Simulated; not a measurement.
MnAlGe:

```xyz
6
Lattice="3.9140 0.0000 0.0000 0.0000 3.9140 0.0000 0.0000 0.0000 5.9330" Properties=species:S:1:pos:R:3 pbc="T T T"
Ge    0.0000    1.9570    4.2718
Ge    1.9570    0.0000    1.6612
Mn    1.9570    1.9570    0.0000
Mn    0.0000    0.0000    0.0000
Al    0.0000    1.9570    1.6197
Al    1.9570    0.0000    4.3133
```

```yaml
Program: an electronic-structure code
Task: single point
Functional: PBEsol
Potentials_or_basis: all-electron LAPW, scalar-relativistic
Cutoff: 281 eV (chosen from the basis error)
Basis_error_allowed: 0.001 eV/atom
k_mesh: 7 × 7 × 5
Occupations: fermi-dirac, width 0.05 eV
Spin: collinear spin, ferromagnetic start
Starting_moments: "[0.0, 0.0, 4.0, 4.0, 0.0, 0.0] μB"
```

On this cell: pressure -5.5 GPa; largest force 0.762 eV/Å; net moment 3.45 μB per cell; site moments Ge -0.06; Mn +1.80; Al -0.02 μB; band gap on the k mesh none (metal or under the smearing width).

The same run follows on a disturbed copy (atoms moved at random, drawn with an rms of 0.05 Å):

```
CELL_PARAMETERS angstrom
3.91400 0.00000 0.00000
0.00000 3.91400 0.00000
0.00000 0.00000 5.93300
ATOMIC_POSITIONS crystal
Ge 0.00449 0.50407 0.73009
Ge 0.50169 0.00193 0.27826
Mn 0.49501 0.50681 0.00108
Mn 0.99653 0.98380 0.00482
Al 0.99287 0.49166 0.27773
Al 0.51225 0.99935 0.72311
```

Task: What changes?

Result: The energy (extrapolated to zero smearing) moves by +1.4 meV/atom; pressure -5.3 GPa; largest force 0.808 eV/Å; net moment 3.41 μB per cell; site moments Ge -0.05; Mn +1.76, +1.75; Al -0.02 μB; band gap on the k mesh none (metal or under the smearing width).

Forces on the atoms (eV/Å):
```
Ge  -0.038 -0.347 -0.346
Ge  -0.178 -0.054  0.110
Mn   0.090 -0.296  0.126
Mn   0.232  0.516 -0.116
Al   0.142  0.007  0.796
Al  -0.248  0.175 -0.569
```

Stress tensor (GPa, compression positive):
```
-4.65  0.01  0.48
 0.01 -4.41  0.27
 0.48  0.27 -6.92
```

Timing: of two timed runs behind this (PBEsol single point; inputs of 6 atoms), the shorter took 96 s of wall time and the longer 10 min, on 4 threads of AMD EPYC 7R43 (Zen 3). Launch command: `dft run input.yaml --threads 4 --pin off --max-ram 14336MiB --backend cpu --events-out ev --progress --plain --runs-dir out`. The hosts were shared with other jobs. The program was a development build.
